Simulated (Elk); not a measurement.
Li2Se:

```
CELL_PARAMETERS angstrom
0.00000 3.00250 3.00250
3.00250 0.00000 3.00250
3.00250 3.00250 0.00000
ATOMIC_POSITIONS crystal
Se 0.00000 0.00000 0.00000
Li 0.75000 0.75000 0.75000
Li 0.25000 0.25000 0.25000
```

Base run:

```yaml
Program: Elk 11.2.3 (patched build)
Functional: TB-mBJ
Potentials_or_basis: APW+lo
rgkmax: 8
k_mesh: 8 × 8 × 8
Occupations: fermi-dirac, width 0.05 eV
Spin: no spin polarisation
```

Its results: band gap on the k mesh 4.13 eV, indirect (least direct gap 4.72 eV).

Task: The run is repeated on the same cell with these changes: functional from TB-mBJ to LDA. What comes out?

Result: Band gap on the k mesh 2.82 eV, indirect (least direct gap 3.19 eV).

Caveats: this is a model potential without an energy functional, so only levels have meaning (some runs).

Not every run made on this cell is shown here.

Wall-clock times with 3 atoms in the input: LDA band structure, 8.5 s; TB-mBJ band structure, 31 s. They ran on 8 threads of Arm Neoverse V2. The times give a sense of scale, and aren't a controlled comparison. The hosts were shared, so the times are rough.
